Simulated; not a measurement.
# NbRu3 (Pm-3m): reference runs

How does NbRu3 come out in PBEsol? The cell is run as given and disturbed, then over a range of volumes.

Everything below comes from runs of the program. Logs are shortened: lines on timing, memory, paths and dates and some standing lists are left out, and cuts for length are marked.

### 1 The structure

It takes space group Pm-3m (No. 221, cubic). The conventional cell has a = 3.885 Å, b = 3.885 Å, c = 3.885 Å, α = 90.00°, β = 90.00°, γ = 90.00°. Ru (site symmetry 4/mmm) has 8 Ru at 2.75 Å and 4 Nb at 2.75 Å as nearest neighbours. Nb (site symmetry m-3m) has 12 Ru at 2.75 Å as nearest neighbours.

The cell comes from a database or a generator and needn't be the stable form of this composition.

### 2 Single point, PBEsol

input.yaml reads:

```yaml
crystal:
  lattice:
    - [3.88511099, 0.0, 0.0]
    - [0.0, 3.88511099, 0.0]
    - [0.0, 0.0, 3.88511099]
  atoms:
    - { symbol: Ru, position: [0.5, 0.0, 0.5] }
    - { symbol: Ru, position: [0.5, 0.5, 0.0] }
    - { symbol: Ru, position: [0.0, 0.5, 0.5] }
    - { symbol: Nb, position: [0.0, 0.0, 0.0] }
hamiltonian:
  xc: pbesol
  pseudopotentials: { kind: paw }
kpoints:
  mp_grid: { grid: [7, 7, 7] }
scf:
  occupations: { method: fermi_dirac, width: 0.05 }
output:
  forces: true
  stress: true
  eigenvalues: true
```

Potentials or basis: built-in PAW.

Command:

```bash
dft run input.yaml --threads 2 --pin off --max-ram 5632MiB --backend cpu --events-out ev --progress --plain --runs-dir out
```

What it wrote:

```text
Warning: RAYON_NUM_THREADS=2 ignored (pool sized by the plan → 2); use --threads N
Engine: dft, x86_64-unknown-linux-gnu
Pseudopotentials: kind: paw
Pseudopotential: Ru, paw, valence charge 16, recommended cutoff 420 eV (normal), Ru.paw
Pseudopotential: Nb, paw, valence charge 13, recommended cutoff 420 eV (normal), Nb.paw
Functional definition: PBEsol
  exchange = pbesol_x
  correlation = pbesol_c
Crystal: 4 atoms, lattice volume = 58.642 Å³
Basis set: ecut = 420 eV, 1189 PW (Γ), exchange–correlation on 54×54×54 points (8 copies of the dense FFT grid, shifted against one another)
Bands: 37, of which v1, the nominal top of the filled ones, is band 31 counted from 1 (30 counted from 0)
Symmetry: 48 space group operations
Space group: Pm-3m (ITA 221), of the structure as read, at distance tolerance 3.9e-5 Å
k-points: 20 of 343
Non-local potential: Ru, projectors of the file, l = 0: 3, l = 1: 2, l = 2: 2, l = 3: 1
Non-local potential: Nb, projectors of the file, l = 0: 3, l = 1: 2, l = 2: 2, l = 3: 1
PAW form: soft (Blöchl's): semilocal exchange-correlation on the pseudo side does not see the compensation charge
PAW frozen core: Ru, regenerated for the run's functional, and the local potential with it (the file was generated under x = pbe(κ = 0.804, μ = 0.2195149727645171), c = pbe(β = 0.06672455060314922))
PAW frozen core: Nb, regenerated for the run's functional, and the local potential with it (the file was generated under x = pbe(κ = 0.804, μ = 0.2195149727645171), c = pbe(β = 0.06672455060314922))
PAW one-centre angular grid: Ru, 590 points (default); XC on 64 Gauss nodes
PAW one-centre angular grid: Nb, 590 points (default); XC on 64 Gauss nodes
Initial density: superposition of atomic densities (neutral atoms: chi_scale 0, normalization atom), corrected by the library's trained network
Initial wavefunctions: pseudopotential atomic-orbital guess
Functional: x = pbesol(κ = 0.804, μ = 0.12345679012345678), c = pbesol(β = 0.046)
SCF iter   1: F=—  HF=-21945.478743 eV  |F-HF|=—  |Δ(HF+E_count)|=         —  Δρ=1.13e-2  dr2=7.83e-2  ethr=1.77e-3  ⟨swp⟩=5.2  Hψ=2453  notcnv=0
preconditioner: auto → Kerker (q_TF=auto, 2.746 Å⁻¹)  [metal: Δε(μ)=0.035 eV  Ē_g=4.598 eV  σ=0.050 eV  W_gap=0.17  n_scr=18 (ndim 8)  ℏωp=26.1 eV  f_vac=0.000  D(μ)=3.63/eV (n_scr^D=32)]
SCF iter   2: F=—  HF=-21945.469927 eV  |F-HF|=—  |Δ(HF+E_count)|=   8.82e-3  Δρ=4.79e-3  dr2=1.56e-2  ethr=1.28e-4  ⟨swp⟩=2.0  Hψ=950  notcnv=0  defer=3
SCF iter   3: F=—  HF=-21945.467432 eV  |F-HF|=—  |Δ(HF+E_count)|=   2.49e-3  Δρ=7.82e-4  dr2=3.99e-4  ethr=2.57e-5  ⟨swp⟩=2.4  Hψ=1108  notcnv=0  defer=3
SCF iter   4: F=—  HF=-21945.467340 eV  |F-HF|=—  |Δ(HF+E_count)|=   9.21e-5  Δρ=1.47e-4  dr2=1.74e-5  ethr=6.55e-7  ⟨swp⟩=2.1  Hψ=1202  notcnv=0  defer=3
SCF iter   5: F=—  HF=-21945.467301 eV  |F-HF|=—  |Δ(HF+E_count)|=   3.90e-5  Δρ=5.95e-5  dr2=2.77e-6  ethr=2.86e-8  ⟨swp⟩=2.0  Hψ=1193  notcnv=0  defer=3
SCF iter   6: F=-21945.467301 eV  HF=-21945.467301 eV  |F-HF|=4.07e-8  |Δ(HF+E_count)|=   4.78e-7  Δρ=1.29e-5  dr2=8.70e-8  ethr=1.64e-10  ⟨swp⟩=5.2  Hψ=3211  notcnv=0
SCF 1 converged in 6 iterations: F = -21945.467301 eV  dr2 = 8.70e-8
SCF converged after 6 iterations
Free energy (F): -21945.467301 eV
Harris-Foulkes:  -21945.467301 eV  (|F-HF|=4.07e-8)
Internal energy: -21945.435296 eV  (E = F + TS)
E sigma→0 (E₀):  -21945.451298 eV
Entropy (-TS):   -0.032005 eV (-8.001 meV/atom)
Fermi energy:    21.480729 eV
--- Per-component energies (eV) ---
  E_band       = -258.544191
  E_kinetic    = 1938.335466
  E_local      = -4650.373431  (includes V_loc(G=0)·N_el)
  E_nonlocal   = 1155.445604
  E_hartree    = 1501.894216
  E_xc         = -743.253895
  E_vxc        = -928.975634  (∫ρ·V_xc dr)
  E_paw        = -13216.273721  (= ΣΔE_a)
  E_vpaw       = -776.753637  (= ΣTr[D̂ρ^β])
  E_aug_tail   = -0.000553  (compensation charges beyond the density's cutoff)
  E_ewald      = -7932.157579
  E_core_change = 0.948597  (= ΣΔE_core)
  E_smearing   = -0.032005  (= −TS)
  E_closure    = 0.000000  (closes the sum)
  Σ components = -21945.467301   (vs F -21945.467301, Δ=0.00e0)
--- Forces (eV/Å), atoms counted from 1 ---
  atom   1  Ru     0.00000000    -0.00000000     0.00000000
  atom   2  Ru     0.00000000    -0.00000000    -0.00000000
  atom   3  Ru     0.00000000    -0.00000000     0.00000000
  atom   4  Nb     0.00000000    -0.00000000     0.00000000
  max |Σ_I F_I| component: 1.24e-28 eV/Å
--- Stress (GPa, compression-positive) ---
       -7.336066       0.000000       0.000000
        0.000000      -7.336066       0.000000
        0.000000       0.000000      -7.336066
  P = ⅓ Tr σ = -7.3361 GPa (-73.361 kbar)
--- Band table (eV; the first three rows and the last of 20) ---
  k-point 0: bands = ["-50.9502", "-50.8158", "-50.8158", "-33.1773", "-21.2124", "-21.2124", "-21.2124", "-20.8195", "-20.8195", "-20.8195", "-20.6436", "-20.6436", "-20.6436", "-9.2683", "-9.2683", "-9.2683", "14.2206", "15.8110", "15.8110", "15.9319", "16.3964", "16.3964", "16.3964", "19.6827", "19.6827", "19.6827", "21.9069", "21.9069", "23.2196", "23.7208", "23.7208", "23.7208", "25.0621", "25.0621", "25.3618", "25.3618", "25.3618"]
  k-point 1: bands = ["-50.9443", "-50.8216", "-50.8157", "-33.1777", "-21.1961", "-21.1961", "-21.1848", "-20.8249", "-20.8249", "-20.8215", "-20.6723", "-20.6546", "-20.6546", "-9.2851", "-9.2725", "-9.2725", "14.5032", "15.9965", "16.0282", "16.1191", "16.5192", "16.6004", "16.6004", "19.4699", "19.8291", "19.8291", "21.6694", "21.9537", "22.6735", "22.6735", "22.9588", "23.7216", "24.1331", "24.7633", "24.7633", "24.8403", "25.0984"]
  k-point 2: bands = ["-50.9283", "-50.8375", "-50.8156", "-33.1788", "-21.1542", "-21.1542", "-21.1072", "-20.8435", "-20.8435", "-20.8260", "-20.7522", "-20.6781", "-20.6781", "-9.3225", "-9.2821", "-9.2821", "15.2801", "16.4256", "16.6086", "16.6366", "16.8740", "17.1998", "17.1998", "18.9206", "20.2012", "20.2012", "21.0686", "21.0943", "21.0943", "21.9573", "22.3205", "22.3713", "23.7150", "23.7150", "23.7235", "24.2455", "24.4125"]
  k-point 19: bands = ["-50.8642", "-50.8575", "-50.8575", "-33.1744", "-21.4003", "-21.1255", "-21.1255", "-21.1252", "-20.7082", "-20.7082", "-20.6359", "-20.6359", "-20.6343", "-9.3006", "-9.2932", "-9.2932", "16.1651", "16.2656", "16.2656", "16.5453", "19.0978", "19.0978", "19.3299", "19.3859", "19.6621", "19.6621", "20.0484", "20.0484", "21.7203", "21.8985", "21.8985", "22.5192", "23.2683", "23.8389", "23.8389", "24.8217", "24.8217"]
```

Wall time 2.2 s (2 threads of AMD EPYC 7R43 (Zen 3), shared host); peak memory 0.37 GiB.

Results:

| Item | Value |
| --- | --- |
| Free energy | -21945.4673 eV |
| Pressure | -7.3 GPa |
| Band gap on the k mesh | none (metal or under the smearing width) |

Caveat: the PAW data sets come from PBE, with cores solved anew for the run's functional, which leaves a small shift of forces and pressure.

### 3 Single point, PBEsol (atoms moved at random, drawn with an rms of 0.05 Å)

input.yaml reads:

```yaml
crystal:
  lattice:
    - [3.88511099, 0.0, 0.0]
    - [0.0, 3.88511099, 0.0]
    - [0.0, 0.0, 3.88511099]
  atoms:
    - { symbol: Ru, position: [0.497998, -0.000765, 0.498319] }
    - { symbol: Ru, position: [0.505264, 0.507505, -0.010557] }
    - { symbol: Ru, position: [-0.005908, 0.497487, 0.489513] }
    - { symbol: Nb, position: [0.001305, -0.022478, -0.003036] }
hamiltonian:
  xc: pbesol
  pseudopotentials: { kind: paw }
kpoints:
  mp_grid: { grid: [7, 7, 7] }
scf:
  occupations: { method: fermi_dirac, width: 0.05 }
output:
  forces: true
  stress: true
  eigenvalues: true
```

Potentials or basis: built-in PAW.

Command:

```bash
dft run input.yaml --threads 2 --pin off --max-ram 5632MiB --backend cpu --events-out ev --progress --plain --runs-dir out
```

What it wrote:

```text
Warning: RAYON_NUM_THREADS=2 ignored (pool sized by the plan → 2); use --threads N
[... 7 set-up lines as earlier in the session ...]
Crystal: 4 atoms, lattice volume = 58.642 Å³
Basis set: ecut = 420 eV, 1189 PW (Γ), exchange–correlation on 54×54×54 points (8 copies of the dense FFT grid, shifted against one another)
Bands: 37, of which v1, the nominal top of the filled ones, is band 31 counted from 1 (30 counted from 0)
Symmetry: 1 space group operations
Space group: P1 (ITA 1), of the structure as read, at distance tolerance 3.9e-5 Å
k-points: 172 of 343 (time reversal used)
[... 10 set-up lines as earlier in the session ...]
SCF iter   1: F=—  HF=-21945.429299 eV  |F-HF|=—  |Δ(HF+E_count)|=         —  Δρ=1.15e-2  dr2=8.12e-2  ethr=1.77e-3  ⟨swp⟩=5.3  Hψ=21274  notcnv=0
preconditioner: auto → Kerker (q_TF=auto, 2.746 Å⁻¹)  [metal: Δε(μ)=0.002 eV  Ē_g=4.609 eV  σ=0.050 eV  W_gap=0.01  n_scr=18 (ndim 8)  ℏωp=26.1 eV  f_vac=0.000  D(μ)=3.81/eV (n_scr^D=32)]
SCF iter   2: F=—  HF=-21945.420531 eV  |F-HF|=—  |Δ(HF+E_count)|=   8.77e-3  Δρ=4.86e-3  dr2=1.60e-2  ethr=1.33e-4  ⟨swp⟩=2.0  Hψ=8526  notcnv=0  defer=25
SCF iter   3: F=—  HF=-21945.418144 eV  |F-HF|=—  |Δ(HF+E_count)|=   2.39e-3  Δρ=7.87e-4  dr2=3.59e-4  ethr=2.63e-5  ⟨swp⟩=2.5  Hψ=10009  notcnv=0  defer=25
SCF iter   4: F=—  HF=-21945.418066 eV  |F-HF|=—  |Δ(HF+E_count)|=   7.77e-5  Δρ=1.38e-4  dr2=1.83e-5  ethr=5.89e-7  ⟨swp⟩=2.0  Hψ=10428  notcnv=0  defer=25
SCF iter   5: F=—  HF=-21945.418033 eV  |F-HF|=—  |Δ(HF+E_count)|=   3.29e-5  Δρ=5.70e-5  dr2=2.47e-6  ethr=3.00e-8  ⟨swp⟩=2.0  Hψ=10265  notcnv=0  defer=25
SCF iter   6: F=—  HF=-21945.418033 eV  |F-HF|=—  |Δ(HF+E_count)|=   4.23e-7  Δρ=1.39e-5  dr2=1.18e-7  ethr=4.06e-9  ⟨swp⟩=2.0  Hψ=8888  notcnv=0  defer=25
SCF iter   7: F=-21945.418033 eV  HF=-21945.418033 eV  |F-HF|=7.14e-9  |Δ(HF+E_count)|=   4.25e-9  Δρ=4.08e-6  dr2=1.06e-8  ethr=1.64e-10  ⟨swp⟩=4.8  Hψ=19000  notcnv=0
SCF 1 converged in 7 iterations: F = -21945.418033 eV  dr2 = 1.06e-8
SCF converged after 7 iterations
Free energy (F): -21945.418033 eV
Harris-Foulkes:  -21945.418033 eV  (|F-HF|=7.14e-9)
Internal energy: -21945.384111 eV  (E = F + TS)
E sigma→0 (E₀):  -21945.401072 eV
Entropy (-TS):   -0.033922 eV (-8.480 meV/atom)
Fermi energy:    21.479124 eV
--- Per-component energies (eV) ---
  E_band       = -258.549816
  E_kinetic    = 1938.871776
  E_local      = -4659.285456  (includes V_loc(G=0)·N_el)
  E_nonlocal   = 1155.629761
  E_hartree    = 1506.133611
  E_xc         = -743.370562
  E_vxc        = -929.130674  (∫ρ·V_xc dr)
  E_paw        = -13216.369409  (= ΣΔE_a)
  E_vpaw       = -776.897340  (= ΣTr[D̂ρ^β])
  E_aug_tail   = -0.000552  (compensation charges beyond the density's cutoff)
  E_ewald      = -7927.941877
  E_core_change = 0.948597  (= ΣΔE_core)
  E_smearing   = -0.033922  (= −TS)
  E_closure    = -0.000000  (closes the sum)
  Σ components = -21945.418033   (vs F -21945.418033, Δ=0.00e0)
--- Forces (eV/Å), atoms counted from 1 ---
  atom   1  Ru     0.02752583     0.11135469    -0.19120968
  atom   2  Ru    -0.25569911    -0.61045018     0.12140110
  atom   3  Ru     0.20937191    -0.22288976     0.15696703
  atom   4  Nb     0.01880255     0.72198006    -0.08715750
  max |Σ_I F_I| component: 5.18e-6 eV/Å
--- Stress (GPa, compression-positive) ---
       -6.596690       0.207731      -0.021401
        0.207731      -6.590431      -0.326361
       -0.021401      -0.326361      -6.598822
  P = ⅓ Tr σ = -6.5953 GPa (-65.953 kbar)
--- Band table (eV; the first three rows and the last of 172) ---
  k-point 0: bands = ["-50.9495", "-50.8149", "-50.8133", "-33.1633", "-21.2139", "-21.2125", "-21.2116", "-20.8231", "-20.8207", "-20.8203", "-20.6435", "-20.6424", "-20.6393", "-9.2593", "-9.2585", "-9.2569", "14.2259", "15.8096", "15.8148", "15.9346", "16.3863", "16.4057", "16.4076", "19.6716", "19.6733", "19.6988", "21.8887", "21.9083", "23.2001", "23.7044", "23.7182", "23.7193", "24.7550", "25.0186", "25.3795", "25.4135", "25.7145"]
  k-point 1: bands = ["-50.9435", "-50.8206", "-50.8135", "-33.1638", "-21.1995", "-21.1954", "-21.1829", "-20.8351", "-20.8269", "-20.8159", "-20.6693", "-20.6540", "-20.6516", "-9.2738", "-9.2634", "-9.2625", "14.5086", "15.9931", "16.0257", "16.1207", "16.5057", "16.6136", "16.6162", "19.4634", "19.8177", "19.8397", "21.6441", "21.9493", "22.6516", "22.6668", "22.9634", "23.7182", "24.1120", "24.5845", "24.7591", "24.9694", "25.1929"]
  k-point 2: bands = ["-50.9273", "-50.8367", "-50.8134", "-33.1648", "-21.1584", "-21.1530", "-21.1052", "-20.8592", "-20.8465", "-20.8164", "-20.7481", "-20.6773", "-20.6740", "-9.3109", "-9.2727", "-9.2718", "15.2857", "16.4159", "16.6001", "16.6333", "16.8583", "17.2158", "17.2190", "18.9148", "20.1813", "20.2045", "20.9236", "21.0917", "21.2169", "21.9391", "22.3078", "22.3937", "23.6627", "23.7051", "23.7498", "24.2966", "24.4529"]
  k-point 171: bands = ["-50.9002", "-50.8552", "-50.8214", "-33.1652", "-21.1847", "-21.0388", "-21.0019", "-20.9590", "-20.9276", "-20.7967", "-20.7495", "-20.7150", "-20.6811", "-9.3316", "-9.2939", "-9.2797", "16.5288", "16.9992", "17.3896", "17.5201", "17.7822", "18.0523", "18.2194", "18.5436", "19.2492", "19.3668", "19.9341", "20.1498", "20.6463", "21.1762", "21.3641", "21.6836", "22.9703", "23.1637", "23.7475", "24.0538", "24.2533"]
```

Wall time 19 s (2 threads of AMD EPYC 7R43 (Zen 3), shared host); peak memory 0.56 GiB.

What came out:

```
Free energy            : -21945.4180 eV
Pressure               : -6.6 GPa
Largest force          : 0.727 eV/Å
Band gap on the k mesh : none (metal or under the smearing width)
```

Forces on the atoms (eV/Å):
```
Ru   0.028  0.111 -0.191
Ru  -0.256 -0.610  0.121
Ru   0.209 -0.223  0.157
Nb   0.019  0.722 -0.087
```

Caveat: the PAW data sets come from PBE, with cores solved anew for the run's functional, which leaves a small shift of forces and pressure.

[end of part 1 of 2]
